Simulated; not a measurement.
## OsO₂: input and output of an SCF run

System: OsO₂, an experimental structure (space group P4_2/mnm); the cell holds 6 atoms. Source: COD entry 9007542; it may be a high-temperature, high-pressure or metastable form.

All numbers below come from DFT, PBE+U, PAW, plane waves, scalar-relativistic.

Input file:

```yaml
crystal:
  lattice:
    - [4.5003, 0.0, 0.0]
    - [0.0, 4.5003, 0.0]
    - [0.0, 0.0, 3.1839]
  atoms:
    - { symbol: Os, position: [0.0, 0.0, 0.0], spin: 2.0 }
    - { symbol: Os, position: [0.5, 0.5, 0.5], spin: 2.0 }
    - { symbol: O, position: [0.3081, 0.3081, 0.0] }
    - { symbol: O, position: [0.1919, 0.8081, 0.5] }
    - { symbol: O, position: [0.6919, 0.6919, 0.0] }
    - { symbol: O, position: [0.8081, 0.1919, 0.5] }
magnetization:
  spin_polarized: true
hamiltonian:
  xc: pbe
  pseudopotentials: { kind: paw }
  hubbard: { sites: [{ species: Os, l: d, u_eff: 2.3 }] }
basis:
  ecutwfc: 420
kpoints:
  mp_grid: { grid: [4, 4, 6] }
scf:
  occupations: { method: gaussian, width: 0.02 }
  lower_state_search: "off"
output:
  forces: true
  stress: true
```

Program output, abridged:

```
Os: projections on atomic orbitals take those of the free atom [Kr 4d10 4f14] 5s2 5p6 5d6 6s2, of charge +0.00 (hamiltonian.pseudopotentials.projection_atoms); the dataset's partial waves leave at most 7.8e-5 of an orbital's norm unspanned inside its sphere
O: projections on atomic orbitals take those of the free atom [He] 2s2 2p4, of charge +0.00 (hamiltonian.pseudopotentials.projection_atoms); the dataset's partial waves leave at most 1.9e-8 of an orbital's norm unspanned inside its sphere
Pseudopotentials: kind: paw
Pseudopotential: Os, paw, valence charge 16, recommended cutoff 420 eV (normal), Os.paw
Pseudopotential: O, paw, valence charge 6, recommended cutoff 420 eV (normal), O.paw
Functional definition: PBE
Crystal: 6 atoms, lattice volume = 64.483 Å³
Basis set: ecut = 420 eV, 1243 PW (Γ), exchange–correlation on 64×64×48 points (8 copies of the dense FFT grid, shifted against one another)
Bands: 36, of which v1, the nominal top of the filled ones, is band 28 counted from 1 (27 counted from 0)
Symmetry: 16 space group operations
Space group: P42/mnm (ITA 136), of the structure as read, at distance tolerance 4.0e-5 Å
Magnetic group: BNS 136.495 (UNI 1155), of the structure as read, at distance tolerance 4.0e-5 Å
k-points: 24 of 96
Non-local potential: Os, projectors of the file, l = 0: 3, l = 1: 2, l = 2: 2, l = 3: 1
Non-local potential: O, projectors of the file, l = 0: 2, l = 1: 2, l = 2: 1
Initial density: superposition of atomic densities (chi_scale 0.1, normalization cell, long waves kept (reshape's long-wave potential 0.00 eV rms))
Starting moments: Σ|m| = 4 μB on 2 of 6 sites
Initial wavefunctions: pseudopotential atomic-orbital guess
Functional: x = pbe(κ = 0.804, μ = 0.2195149727645171), c = pbe(β = 0.06672455060314922)
iter 1 solved again at ethr=2.57e-3 eV; its pass at ethr=3.10e-3 eV (dr2=1.44e0 eV) is discarded
SCF iter   1: F=—  HF=-25028.108504 eV  |F-HF|=—  |Δ(HF+E_count)|=         —  Δρ=6.63e-2 (↑5.40e-2 ↓6.63e-2)  dr2=1.44e0  dr2_m=1.36e0  M=2.306 μB ∫|m|=2.443 μB  β_m=0.30  ethr=2.57e-3  ⟨swp⟩=1.0  Hψ=8386  notcnv=0
preconditioner: auto → Kerker (q_TF=auto, 2.665 Å⁻¹)  [metal: Δε(μ)=0.016 eV  Ē_g=12.078 eV  σ=0.020 eV  W_gap=0.40  n_scr=18 (ndim 8)  ℏωp=29.2 eV  f_vac=0.000  D(μ)=5.34/eV (n_scr^D=62)]
spin=Collinear: Kerker preconditioning applied to the charge; magnetization (m = ρ↑ − ρ↓) channel mixes plain (no charge-response kernel on spin).
SCF iter   2: F=—  HF=-25028.731348 eV  |F-HF|=—  |Δ(HF+E_count)|=   6.23e-1  Δρ=5.51e-2 (↑4.20e-2 ↓5.51e-2)  dr2=9.32e-1  dr2_m=9.14e-1  M=1.846 μB ∫|m|=1.981 μB  β_m=0.30  ethr=2.57e-3  ⟨swp⟩=1.4  Hψ=1785  notcnv=0
SCF iter   3: F=—  HF=-25029.085223 eV  |F-HF|=—  |Δ(HF+E_count)|=   3.54e-1  Δρ=3.36e-2 (↑3.36e-2 ↓2.81e-2)  dr2=8.39e-2  dr2_m=5.46e-1  M=1.646 μB ∫|m|=1.752 μB  β_m=0.30  ethr=1.66e-3  ⟨swp⟩=2.9  Hψ=3378  notcnv=0  defer=5
SCF iter   4: F=—  HF=-25029.370277 eV  |F-HF|=—  |Δ(HF+E_count)|=   2.85e-1  Δρ=2.91e-2 (↑2.91e-2 ↓2.81e-2)  dr2=7.02e-2  dr2_m=4.56e-1  M=1.158 μB ∫|m|=1.291 μB  β_m=0.30  ethr=1.50e-4  ⟨swp⟩=2.0  Hψ=2333  notcnv=0  defer=59
SCF iter   5: F=—  HF=-25029.602553 eV  |F-HF|=—  |Δ(HF+E_count)|=   2.32e-1  Δρ=2.31e-2 (↑2.22e-2 ↓2.31e-2)  dr2=1.98e-2  dr2_m=2.99e-1  M=0.958 μB ∫|m|=1.075 μB  β_m=0.30  ethr=1.25e-4  ⟨swp⟩=2.8  Hψ=3014  notcnv=0  defer=80
SCF iter   6: F=—  HF=-25029.743904 eV  |F-HF|=—  |Δ(HF+E_count)|=   1.41e-1  Δρ=1.73e-2 (↑1.71e-2 ↓1.73e-2)  dr2=6.98e-3  dr2_m=1.74e-1  M=0.897 μB ∫|m|=0.982 μB  β_m=0.30  ethr=3.53e-5  ⟨swp⟩=2.1  Hψ=2378  notcnv=0  defer=85
SCF iter   7: F=—  HF=-25029.825286 eV  |F-HF|=—  |Δ(HF+E_count)|=   8.14e-2  Δρ=1.28e-2 (↑1.26e-2 ↓1.28e-2)  dr2=1.54e-3  dr2_m=9.39e-2  M=0.896 μB ∫|m|=0.952 μB  β_m=0.30  ethr=1.25e-5  ⟨swp⟩=2.1  Hψ=2909  notcnv=0  defer=86
SCF iter   8: F=—  HF=-25029.869590 eV  |F-HF|=—  |Δ(HF+E_count)|=   4.43e-2  Δρ=9.59e-3 (↑9.59e-3 ↓9.45e-3)  dr2=1.95e-4  dr2_m=5.35e-2  M=0.880 μB ∫|m|=0.921 μB  β_m=0.30  ethr=2.75e-6  ⟨swp⟩=2.0  Hψ=2773  notcnv=0  defer=86
[... 2 iterations left out ...]
SCF iter  11: F=—  HF=-25029.957741 eV  |F-HF|=—  |Δ(HF+E_count)|=   7.06e-3  Δρ=2.19e-3 (↑2.09e-3 ↓2.19e-3)  dr2=1.98e-3  dr2_m=1.53e-3  M=0.482 μB ∫|m|=0.489 μB  β_m=0.87  ethr=3.48e-7  ⟨swp⟩=2.2  Hψ=3497  notcnv=0  defer=82
SCF iter  12: F=—  HF=-25029.963059 eV  |F-HF|=—  |Δ(HF+E_count)|=   5.32e-3  Δρ=1.39e-3 (↑1.39e-3 ↓7.48e-4)  dr2=8.41e-4  dr2_m=3.32e-4  M=0.315 μB ∫|m|=0.316 μB  β_m=0.77  ethr=3.48e-7  ⟨swp⟩=3.0  Hψ=4062  notcnv=0  defer=82
SCF iter  13: F=—  HF=-25029.964135 eV  |F-HF|=—  |Δ(HF+E_count)|=   1.08e-3  Δρ=6.00e-4 (↑5.95e-4 ↓6.00e-4)  dr2=9.29e-5  dr2_m=1.58e-4  M=0.379 μB ∫|m|=0.380 μB  β_m=0.77  ethr=3.48e-7  ⟨swp⟩=2.0  Hψ=3137  notcnv=0  defer=82
SCF iter  14: F=—  HF=-25029.964484 eV  |F-HF|=—  |Δ(HF+E_count)|=   3.49e-4  Δρ=2.32e-4 (↑2.32e-4 ↓1.38e-4)  dr2=3.67e-5  dr2_m=7.35e-6  M=0.396 μB ∫|m|=0.398 μB  β_m=0.76  ethr=1.66e-7  ⟨swp⟩=2.0  Hψ=2999  notcnv=0  defer=82
SCF iter  15: F=—  HF=-25029.964498 eV  |F-HF|=—  |Δ(HF+E_count)|=   1.43e-5  Δρ=1.54e-4 (↑1.54e-4 ↓5.85e-5)  dr2=1.04e-5  dr2_m=3.85e-6  M=0.396 μB ∫|m|=0.398 μB  β_m=0.88  ethr=6.56e-8  ⟨swp⟩=1.0  Hψ=1658  notcnv=0  defer=82
SCF iter  16: F=—  HF=-25029.964507 eV  |F-HF|=—  |Δ(HF+E_count)|=   8.95e-6  Δρ=1.14e-4 (↑1.06e-4 ↓1.14e-4)  dr2=6.24e-7  dr2_m=6.67e-6  M=0.396 μB ∫|m|=0.398 μB  β_m=0.94  ethr=1.86e-8  ⟨swp⟩=2.0  Hψ=2849  notcnv=0  defer=82
SCF iter  17: F=—  HF=-25029.964517 eV  |F-HF|=—  |Δ(HF+E_count)|=   9.66e-6  Δρ=1.79e-5 (↑1.53e-5 ↓1.79e-5)  dr2=4.55e-8  dr2_m=1.45e-7  M=0.396 μB ∫|m|=0.398 μB  β_m=0.97  ethr=1.79e-10  ⟨swp⟩=3.0  Hψ=6935  notcnv=0
iter 18 did not close the SCF: its close was put off for a magnetic moment that had not settled (scf_convergence_deferred on its scf_iter line)
SCF iter  18: F=-25029.964517 eV  HF=-25029.964517 eV  |F-HF|=3.71e-8  |Δ(HF+E_count)|=   5.34e-7  Δρ=7.40e-6 (↑7.40e-6 ↓4.89e-6)  dr2=6.63e-9  dr2_m=1.98e-8  M=0.396 μB ∫|m|=0.398 μB  β_m=0.98  ethr=8.13e-11  ⟨swp⟩=4.0  Hψ=5353  notcnv=0
iter 19 did not close the SCF: its close was put off for a magnetic moment that had not settled (scf_convergence_deferred on its scf_iter line)
SCF iter  19: F=-25029.964517 eV  HF=-25029.964517 eV  |F-HF|=6.31e-9  |Δ(HF+E_count)|=   8.12e-8  Δρ=3.35e-6 (↑3.35e-6 ↓2.26e-6)  dr2=1.99e-9  dr2_m=4.17e-9  M=0.396 μB ∫|m|=0.398 μB  β_m=0.99  ethr=1.18e-11  ⟨swp⟩=1.8  Hψ=4991  notcnv=0
iter 20 did not close the SCF: its close was put off for a magnetic moment that had not settled (scf_convergence_deferred on its scf_iter line)
SCF iter  20: F=-25029.964517 eV  HF=-25029.964517 eV  |F-HF|=3.10e-9  |Δ(HF+E_count)|=   9.24e-9  Δρ=2.35e-6 (↑2.34e-6 ↓2.35e-6)  dr2=4.81e-10  dr2_m=3.09e-9  M=0.396 μB ∫|m|=0.398 μB  β_m=1.00  ethr=3.56e-12  ⟨swp⟩=1.0  Hψ=4864  notcnv=0
SCF iter  21: F=-25029.964517 eV  HF=-25029.964517 eV  |F-HF|=3.64e-12  |Δ(HF+E_count)|=   4.73e-9  Δρ=1.02e-7 (↑7.65e-8 ↓1.02e-7)  dr2=1.52e-11  dr2_m=3.45e-13  M=0.396 μB ∫|m|=0.398 μB  ethr=1.00e-12  ⟨swp⟩=1.0  Hψ=4926  notcnv=0
the last iteration of the SCF fills more bands at one k-point than at another: 26 at σ=↑ k=3 and 30 at σ=↑ k=22; 26 at σ=↓ k=3 and 29 at σ=↓ k=0 (a band counts as filled where it holds over half of its capacity, the bands of one level by their mean; [...]
SCF 1 converged in 21 iterations: F = -25029.964517 eV  dr2 = 1.52e-11
  greatest PAW one-centre occupation: 1.000 electrons in one spin orbital (limit 2), on the Os atom at site 1 (counted from 0), in its partial waves of l = 0
SCF converged after 21 iterations
Magnetization: 0.3958 μB (28.1979 up, 27.8021 down)
Absolute magnetization: 0.3983 μB (∫|ρ↑−ρ↓|, with the PAW one-centre terms)
Spin contamination: 0.0009 ħ² per cell (⟨S²⟩ above its minimum at these occupations)
Per-site moments (μB) at R_I (Å): [(0.0974, 0.8088), (0.0974, 0.8088), (0.0161, 0.8088), (0.0161, 0.8088), (0.0161, 0.8088), (0.0161, 0.8088)]
Free energy (F): -25029.964517 eV
Harris-Foulkes:  -25029.964517 eV  (|F-HF|=3.64e-12)
Internal energy: -25029.963863 eV  (E = F + TS)
E sigma→0 (E₀):  -25029.964190 eV
Entropy (-TS):   -0.000655 eV (-0.109 meV/atom)
Fermi energy:    14.040159 eV
--- Per-component energies (eV) ---
  E_band       = -410.575669
  E_kinetic    = 1823.779702
  E_local      = -3779.670740  (includes V_loc(G=0)·N_el)
  E_nonlocal   = 189.522391
  E_hartree    = 1430.329905
  E_xc         = -823.098769
  E_vxc        = -937.565957  (∫ρ·V_xc dr)
  E_hubbard    = 4.224175  (on-site DFT+U / exact-exchange correction)
  E_vhub       = -5.742735  (the Hubbard potential's part of the band-sum identity)
  E_paw        = -18656.048832  (= ΣΔE_a)
  E_vpaw       = -561.568049  (= ΣTr[D̂ρ^β])
  E_aug_tail   = 0.009751  (compensation charges beyond the density's cutoff)
  E_ewald      = -5219.011445
  E_smearing   = -0.000655  (= −TS)
  E_closure    = 0.000000  (closes the sum)
  Σ components = -25029.964517   (vs F -25029.964517, Δ=0.00e0)
--- Forces (eV/Å), atoms counted from 1 ---
  atom   1  Os     0.00000000    -0.00000000     0.00000000
  atom   2  Os     0.00000000     0.00000000     0.00000000
  atom   3  O     -0.26073779    -0.26073779     0.00000000
  atom   4  O      0.26073779    -0.26073779     0.00000000
  atom   5  O      0.26073779     0.26073779     0.00000000
  atom   6  O     -0.26073779     0.26073779     0.00000000
  max |Σ_I F_I| component: 1.11e-16 eV/Å
--- Stress (GPa, compression-positive) ---
        2.946909       0.000000       0.000000
        0.000000       2.946909       0.000000
        0.000000       0.000000       7.870465
  P = ⅓ Tr σ = 4.5881 GPa (45.881 kbar)
```

Among 14 converged runs of this cell from various starts and settings, this end is 24.8 meV/atom above the lowest found (antiferromagnetic, site moments Os1 0.74, Os2 -0.74 μB, total 0.00 μB per cell, no gap on the k-mesh).

A static U favours moments and orbital order; the result depends on U and need not be the measured state. The mesh is too coarse to rank close states of a metal with certainty: differences of some tens of meV/atom may change, at times in sign. The program warns that the starting moments weren't kept.

The run took 8.4 s on 2 threads of Arm Neoverse V1 (shared host), peak memory 0.42 GiB.
